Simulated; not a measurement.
CSO:

```
S O C
1.0
     3.29399    1.90179    2.02352
    -3.29399    1.90179    2.02352
     0.00000   -3.80357    2.02352
S O C
1 1 1
Cartesian
  0.0000 0.0000 3.2842
  0.0000 0.0000 6.0189
  0.0000 0.0000 4.8425
```

The cell comes from a database or a generator and needn't be the stable form of this composition.

Program: an electronic-structure code. Alike in all runs: cell as given.

Task: Order these runs on this cell by their band gap on the k mesh, lowest first.
A. level r2SCAN+D3(BJ)-ATM; potentials or basis built-in PAW; spin SOC, no magnetisation; k mesh 7 × 7 × 7; cutoff (eV) 500; smearing methfessel-paxton 0.1 eV; other keys hamiltonian.pseudopotentials = kind paw_fr; …
B. level BPBE+D4; potentials or basis JTH PAW; spin off; k mesh 7 × 7 × 7; cutoff (eV) 1380; smearing cold 0.1 eV
C. level HF; potentials or basis JTH PAW; spin off; k mesh 4 × 4 × 4; cutoff (eV) 1380; smearing methfessel-paxton 0.01 eV; other keys kpoints.mp_grid.shift = [0.5, 0.5, 0.5]; …

Result: B (4.96 eV), A (5.37 eV), C (13.17 eV).

Caveats: odd divisions of the mesh miss points on the zone boundary, where band edges often lie, so the gap on the mesh can be too wide (some runs); forces of over 1 eV/Å show positions far from the minimum, so gaps and moduli don't describe the material at rest (some runs); the dispersion damping was fitted for another functional or another form of the correction (some runs).

A k mesh can miss the band edges, odd and even meshes differently.

Runs at the PBE level aren't shown here.

Run times: 3 timed runs behind this (inputs of 3 atoms) took 25 s to 3.5 min of wall time each, on 2 threads of AMD EPYC 7R43 (Zen 3) or AMD EPYC 9R45 (Zen 5). Of these: HF single point, 3.5 min. Launch command: `dft run input.yaml --threads 2 --pin off --max-ram 5120MiB --backend cpu --events-out ev --progress --plain --runs-dir out`. The hosts were shared with other jobs. The program was a development build.
